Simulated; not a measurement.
## GaAs at 4 GPa: from Born charge to LO–TO splitting and polaron coupling

Computed with DFT PBEsol, scalar-relativistic, plane waves, PAW. Cutoff 420 eV, 12×12×12 k-points (Γ-centred), fixed occupations. No spin polarisation. Phonons by linear response, acoustic sum rule imposed.

The cell, relaxed at 4 GPa:
```xyz
2
Lattice="0.0000 2.7817 2.7817 2.7817 0.0000 2.7817 2.7817 2.7817 0.0000" Properties=species:S:1:pos:R:3 pbc="T T T"
Ga    0.0000    0.0000    0.0000
As    4.1725    4.1725    4.1725
```

The run warned that the force constants aren't converged on this k mesh, so the frequencies and all that is formed from them are rough.

Linear response gives ν_TO = 279.2 cm⁻¹, Born charges ±2.020 e (positive on Ga) and ε∞ = 12.947. The primitive cell holds 43.049 Å³, and the masses are 69.723 and 74.922 amu.

Question: Find ν_LO and the static dielectric constant.

Answer: The long-wave field adds a restoring force: ω_LO² − ω_TO² = Z*²e²/(ε_vac ε∞ μV). In these units ν_LO² − ν_TO² = 4.92064×10⁷ Z*²/(μ V ε∞) cm⁻², with μ = m₁m₂/(m₁ + m₂) = 36.114 amu: 9973 cm⁻². So ν_LO = √(279.2² + 9973) = 296.6 cm⁻¹, and the run gives 296.6. Lyddane–Sachs–Teller then gives ε0 = ε∞ (ν_LO/ν_TO)² = 14.60, against 14.60 in the run (it forms both from the same three quantities, so the match checks the arithmetic only). Between ν_TO and ν_LO the dielectric function is negative and an undamped crystal reflects fully: a reststrahlen band from 33.7 to 35.8 μm.

Question: What do the Clausius–Mossotti polarisability and the Szigeti charge come to?

Answer: With the Lorentz local field, α = (3V/4π)(ε∞ − 1)/(ε∞ + 2) = 8.21 Å³ for the pair, and e_S = 3Z*/(ε∞ + 2) = 0.41 e. The Born charge includes the electrons' response to the dipole's own local field, and e_S takes that enhancement out. The Lorentz field assumes point-like polarisable ions, a poor picture once ε∞ is this large, since the electron clouds then overlap or are shared, so both numbers are formal here.

Question: How strongly does a slow electron couple to the LO mode?

Answer: For one isotropic parabolic band, Fröhlich's constant is α_F = (1/ε∞ − 1/ε0) √(m* Ry/ħω_LO), with Ry = 13.606 eV, ħω_LO = 36.8 meV and m* in free-electron masses: α_F = 0.0088 × 19.24 × √m* = 0.17 √m*. The band mass isn't part of this run; for m* = 0.1, 0.3 and 1 it gives 0.05, 0.09, 0.17. In weak coupling the polaron lies α_F ħω_LO below the band edge (3 meV at m* = 0.3) with a mass m*(1 + α_F/6); past α_F of about 5 or 6 that expansion fails. A semilocal functional's ε∞ tends to be too large, which taken alone lowers α_F.

Cost: 1 run of about 3 core-minutes, on Arm Neoverse V2 (shared hosts).

The lattice adds little to the electronic screening: the dielectric constant rises only from 12.947 to 14.60, which points to weak polar coupling. This fits a largely covalent sp³ network with a modest electronegativity difference, where easily polarised bond electrons screen the long-range field of the LO mode. The Born charge of 2.020 e is no measure of static charge transfer, since it also counts the bond charge that shifts as the sublattices move.

The electronic dielectric constant lies above the known value for GaAs, although compression should lower it somewhat, probably because the functional makes the gap too small. Taken alone, that overscreening also narrows the LO–TO splitting.

For an electron in the Γ valley, whose mass is known to be lighter than any tried here, the coupling would be very weak. GaAs is, however, close to its direct-to-indirect crossover at this pressure, and electrons in the X valleys are heavier and anisotropic, so the choice between these polaron estimates depends on a band ordering that the calculation doesn't establish.
